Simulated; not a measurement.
Cd2SeS (P3m1): gap against strain (isotropic on every length)

Cd2SeS (P3m1) from a database of computed structures, relaxed with r2SCAN in a PAW code, then strained (isotropic on every length; changes of length per length, axes as in the cell below) with the atoms relaxed again within the symmetry that is left. The symmetry is P3m1 (No. 156, trigonal); a = 4.251 Å, c = 6.929 Å in the conventional setting, 27.11 Å³ an atom. Cd is surrounded by 1 S at 2.55 Å and 3 Se at 2.63 Å; Cd is surrounded by 3 S at 2.57 Å and 1 Se at 2.66 Å; Se is surrounded by 4 Cd at 2.63–2.66 Å; S is surrounded by 4 Cd at 2.55–2.57 Å. Calculated for a static, non-magnetic cell.

```
Cd Se S
1.0
     4.25058    0.00000    0.00000
    -2.12529    3.68111    0.00000
     0.00000    0.00000    6.92932
Cd Se S
2 1 1
Direct
  0.00000 0.00000 0.48932
  0.33333 0.66667 0.01058
  0.33333 0.66667 0.62643
  0.00000 0.00000 0.12167
```

Gaps are the least over each mesh (PBE 12×12×4, r2SCAN 12×12×4, HSE06 6×6×4 when unstrained) and the special points, which keep their unstrained names; stress is the change from the unstrained cell, compression positive.

```csv
strain (%),"gap, PBE (eV)","gap, r2SCAN (eV)","gap, HSE06 (eV)","edges, HSE06","mean stress, r2SCAN (GPa)","energy rise, r2SCAN (meV/atom)"
-5.29,1.069,1.560,2.062,Γ,+12.98,141.4
0.0,0.746,1.216,1.695,Γ,0.00,0.0
+3.65,0.520,0.971,1.426,Γ,-4.66,50.1
```

Q: Estimate the row for a strain of -4.71 %.

A:
```csv
strain (%),"gap, PBE (eV)","gap, r2SCAN (eV)","gap, HSE06 (eV)","edges, HSE06","mean stress, r2SCAN (GPa)","energy rise, r2SCAN (meV/atom)"
-4.71,1.035,1.524,2.024,Γ,+11.06,109.6
```

Between zero and the nearest strains the slope of the HSE06 gap against strain is -0.070 eV per percent for negative and -0.074 for positive strain.

Spin-orbit coupling is left out.

The meshes of the hybrids are coarse, so their gaps aren't converged to the digits shown.

Wall time of the runs with 4 atoms in the input: PBE single point (4 runs), 6.5 to 11 s each; r2SCAN single point (4 runs), 18 to 26 s each; HSE06 single point (4 runs), 2 to 3.3 min each. They ran on 4 threads of Arm Neoverse N1 or Arm Neoverse V1. Launch command of the longest: `dft run input.yaml --threads 4 --pin off --max-ram 3686MiB --backend cpu --events-out ev --progress --plain --runs-dir out`. The times give a sense of scale, and aren't a controlled comparison. The hosts were shared, and the program was a development build.
